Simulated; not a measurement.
## Strain and the gap of SrZn2N2 (P-3m1)

SrZn2N2 (P-3m1) from a database structure, relaxed with r2SCAN. It is trigonal, P-3m1 (No. 164); conventional cell a = 3.527 Å, c = 6.224 Å, 13.41 Å³ an atom. Sr is surrounded by 6 N at 2.67 Å; Zn is surrounded by 4 N at 2.12–2.19 Å; N is surrounded by 4 Zn at 2.12–2.19 Å and 3 Sr at 2.67 Å.

The axes x, y and z are those of this cell:
```
Sr Zn N
1.0
     3.52738    0.00000    0.00000
    -1.76369    3.05480    0.00000
     0.00000    0.00000    6.22432
Sr Zn N
1 2 2
Direct
  0.00000 0.00000 0.50000
  0.66667 0.33333 0.12860
  0.33333 0.66667 0.87140
  0.66667 0.33333 0.77684
  0.33333 0.66667 0.22316
```

Unstrained: The PBE gap is direct at Γ: 0.563 eV. With r2SCAN the gap is 0.941 eV and direct, at Γ. With HSE06 the gap is 1.657 eV and direct, at Γ. Meshes: PBE 12×12×4, r2SCAN 12×12×4, HSE06 6×6×2. Strains are changes of length per length. After each strain the atoms were relaxed again with r2SCAN in this cell and within any symmetry left, so distortions that break it or need a larger cell weren't tested; points keep the names that they have in the unstrained zone. Spin-unpolarised throughout; all numbers are computed.

Changes of the least gap in eV (an overlap counts as a negative gap):
```
                            strain  volume change (%)  space group     PBE  r2SCAN   HSE06  energy rise, r2SCAN (meV/atom)
 isotropic +5.42 % on every length              +17.2        P-3m1  -0.565  -0.728  -0.875                           111.9
biaxial -4.62 % in x and y, z held               -9.0        P-3m1  +0.279  +0.299  +0.358                            58.3
          uniaxial +0.76 % along y               +0.8         C2/m  -0.043  -0.045  -0.049                             0.5
```

Isotropic +5.42 % on every length. PBE: gap 0.56 before, 0 after (eV); it has closed. HSE06: the gap goes from 1.657 to 0.781 eV (-0.875 eV); with r2SCAN the top three valence levels at Γ, grouped 2+1 from the top over 150 meV, become 2+1 over 173 meV. Stress change with r2SCAN, compression positive: xx -12.72, yy -12.72, zz -14.75 GPa. For HSE06, dE_g/d ln V = -5.5 eV over this step.

Biaxial -4.62 % in x and y, z held. HSE06: the gap goes from 1.657 to 2.014 eV (+0.358 eV); with r2SCAN the top three valence levels at Γ, grouped 2+1 from the top over 150 meV, become 2+1 over 345 meV. Stress change with r2SCAN, compression positive: xx +16.96, yy +16.96, zz +8.87 GPa.

Uniaxial +0.76 % along y, other directions held. HSE06: the gap goes from 1.657 to 1.607 eV (-0.049 eV); with r2SCAN the top three valence levels at Γ, grouped 2+1 from the top over 150 meV, become 1+1+1 over 152 meV. Stress change with r2SCAN, compression positive: xx -0.40, yy -1.67, zz -0.56, yz -0.06 GPa.

Spin-orbit coupling is left out.

The meshes of the hybrids are coarse, so their gaps aren't converged to the digits shown.

The splittings at Γ are without spin-orbit coupling, which regroups them where it is of like size.

Wall-clock times with 5 atoms in the input: PBE single point (4 runs), 2.5 to 5.6 s each; r2SCAN single point (4 runs), 5.5 to 13 s each; HSE06 single point (4 runs), 30 to 45 s each. They ran on 4 threads of Arm Neoverse V1. Launch command: `dft run input.yaml --threads 4 --pin off --max-ram 4608MiB --backend cpu --events-out ev --progress --plain --runs-dir out`. This isn't a like-for-like benchmark. The hosts were shared, and the program was a development build.
